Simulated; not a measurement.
Input and command of a calculation (plane waves; scalar-relativistic PAW potentials unless the input names others):

```yaml
crystal:
  lattice:
    - [4.0065530061, 0.0, 0.0]
    - [0.0, 4.0065530061, 0.0]
    - [0.0, 0.0, 15.5981312894]
  atoms:
    - { symbol: As, position: [0.087289906, 0.5, 0.0407613031] }
    - { symbol: Ga, position: [-0.409591422, -0.5, 0.1346351325] }
    - { symbol: As, position: [-0.3731072575, 0.0, 0.2256148183] }
    - { symbol: Ga, position: [-0.8675535229, -1.0, 0.3174770045] }
    - { symbol: As, position: [-0.834960378, -0.5, 0.4086319414] }
    - { symbol: Ga, position: [-1.3211093505, -1.5, 0.5033977015] }
    - { symbol: Au, position: [-1.6865247828, -1.5, 0.6385100095] }
    - { symbol: Au, position: [-1.1877774638, -1.0, 0.604406083] }
    - { symbol: Au, position: [-2.1308945781, -1.5, 0.7690316804] }
    - { symbol: Au, position: [-1.6369263333, -1.0, 0.7727807233] }
    - { symbol: Au, position: [-2.5616412575, -1.5, 0.8993434462] }
    - { symbol: Au, position: [-2.0893673277, -1.0, 0.9505465344] }
basis:
  ecutwfc: 500
kpoints:
  mp_grid: { grid: [3, 3, 1] }
hamiltonian:
  xc: r2scan
scf:
  occupations: { method: gaussian, width: 0.1 }
  convergence: { dr2_threshold: 1.0e-05 }
output:
  forces: true
  eigenvalues: true
  stress: true
```

```bash
dft run input.yaml --threads 8 --pin off --max-ram 20480MiB --backend cpu --events-out ev --progress --plain --runs-dir out
```

Abridged log:
```
Warning: scf.convergence.dr2_threshold = 1e-5 eV is looser than this run's default, which is 1e-7 eV or tighter. The error in the forces grows as the threshold's square root, so leave the key out unless less accurate forces are enough
Warning: output.stress: scf.convergence.dr2_threshold = 1e-5 eV is looser than the 1.2e-9 eV advised for a printed stress (1e-10 eV for each atom of the cell: 12). ...
Basis set: ecut = 500 eV, 6417 PW (Γ), exchange–correlation on 120×120×480 points (64 copies of the dense FFT grid, shifted against one another)
Bands: 119, of which v1, the nominal top of the filled ones, is band 99 counted from 1 (98 counted from 0)
Symmetry: 2 space group operations
k-points: 4 of 9 (time reversal used)
SCF iter   1: F=—  HF=-104946.185238 eV  |F-HF|=—  |Δ(HF+E_count)|=         —  Δρ=1.22e-2  dr2=8.58e-1  dr2_τ=5.24e-2  ethr=1.77e-3  ⟨swp⟩=5.5  Hψ=1547  notcnv=0  defer=7
SCF iter   2: F=—  HF=-104946.253612 eV  |F-HF|=—  |Δ(HF+E_count)|=   6.84e-2  Δρ=1.02e-2  dr2=2.74e-1  dr2_τ=3.25e-2  ethr=4.34e-4  ⟨swp⟩=2.0  Hψ=862  notcnv=0  defer=60
SCF iter   3: F=—  HF=-104946.164729 eV  |F-HF|=—  |Δ(HF+E_count)|=   8.89e-2  Δρ=2.10e-3  dr2=3.22e-2  dr2_τ=5.39e-4  ethr=1.38e-4  ⟨swp⟩=2.0  Hψ=774  notcnv=0  defer=60
SCF iter   4: F=—  HF=-104946.162741 eV  |F-HF|=—  |Δ(HF+E_count)|=   1.99e-3  Δρ=8.63e-4  dr2=5.18e-3  dr2_τ=1.95e-4  ethr=1.63e-5  ⟨swp⟩=2.0  Hψ=611  notcnv=0  defer=60
SCF iter   5: F=—  HF=-104946.161953 eV  |F-HF|=—  |Δ(HF+E_count)|=   7.87e-4  Δρ=3.89e-4  dr2=1.39e-3  dr2_τ=1.11e-5  ethr=2.62e-6  ⟨swp⟩=2.8  Hψ=695  notcnv=0  defer=40
automatic band count: iteration 5 solves 114 bands in place of 119: the levels show a gap, and the empty bands left out lie too high to hold charge; the band table lists the bands solved (type scf.n_extra_bands for more)
SCF iter   6: F=—  HF=-104946.161882 eV  |F-HF|=—  |Δ(HF+E_count)|=   7.10e-5  Δρ=1.48e-4  dr2=2.49e-4  dr2_τ=5.45e-6  ethr=7.04e-7  ⟨swp⟩=2.0  Hψ=628  notcnv=0  defer=40
SCF iter   7: F=—  HF=-104946.161858 eV  |F-HF|=—  |Δ(HF+E_count)|=   2.42e-5  Δρ=6.87e-5  dr2=1.92e-5  dr2_τ=6.17e-7  ethr=1.26e-7  ⟨swp⟩=2.0  Hψ=644  notcnv=0  defer=40
SCF iter   8: F=-104946.161858 eV  HF=-104946.161859 eV  |F-HF|=1.27e-6  |Δ(HF+E_count)|=   1.09e-6  Δρ=2.48e-5  dr2=2.50e-6  dr2_τ=8.20e-8  ethr=5.05e-9  ⟨swp⟩=10.0  Hψ=2136  notcnv=0
SCF 1 converged in 8 iterations: F = -104946.161858 eV  dr2 = 2.50e-6
SCF converged after 8 iterations
Free energy (F): -104946.161858 eV
Harris-Foulkes:  -104946.161859 eV  (|F-HF|=1.27e-6)
Internal energy: -104946.128691 eV  (E = F + TS)
E sigma→0 (E₀):  -104946.145274 eV
Entropy (-TS):   -0.033167 eV (-2.764 meV/atom)
Fermi energy:    12.772885 eV
--- Forces (eV/Å), atoms counted from 1 ---
  atom   1  As    -0.02119963     0.00000000     0.11727425
  atom   2  Ga     0.01253370     0.00000000     0.05279985
  atom   3  As    -0.04122308     0.00000000    -0.07573397
  atom   4  Ga     0.05922167     0.00000000     0.08536744
  atom   5  As    -0.06328067     0.00000000     0.08630585
  atom   6  Ga     0.16314520     0.00000000     0.04571719
  atom   7  Au     0.02207399     0.00000000     0.21601190
  atom   8  Au    -0.11208371     0.00000000    -0.14285175
  atom   9  Au     0.01016006     0.00000000    -0.26274386
  atom  10  Au    -0.06389973     0.00000000    -0.13734273
  atom  11  Au    -0.00587178     0.00000000    -0.00489230
  atom  12  Au     0.04000205     0.00000000     0.02063362
--- Stress (GPa, compression-positive) ---
        0.625923       0.000000      -2.405555
        0.000000      -0.336855       0.000000
       -2.405555       0.000000      -1.784345
  P = ⅓ Tr σ = -0.4984 GPa (-4.984 kbar)
```

Apart from outputs, empty bands and the relaxation, which only the reference makes, the input differs from a reference run on usual settings in scf.convergence.dr2_threshold: not typed → 1e-05; kpoints.mp_grid.grid: [9, 9, 2] → [3, 3, 1]. The reference, at the same geometry, ended its own course with pressure -1.01 GPa, largest force 0.015 eV/Å, no gap on the mesh. This run converged in 8 SCF iterations with an energy at zero smearing 52.35 meV/atom above the reference's, pressure -0.50 GPa, largest force 0.263 eV/Å, no gap on the mesh. Its SCF threshold and k mesh are looser than usual, and the result moved.

The run took 23 s on 8 threads of Intel(R) Xeon(R) Processor @ 2.50GHz (Skylake/Cascade Lake), on a shared host, peak memory 1.3 GiB.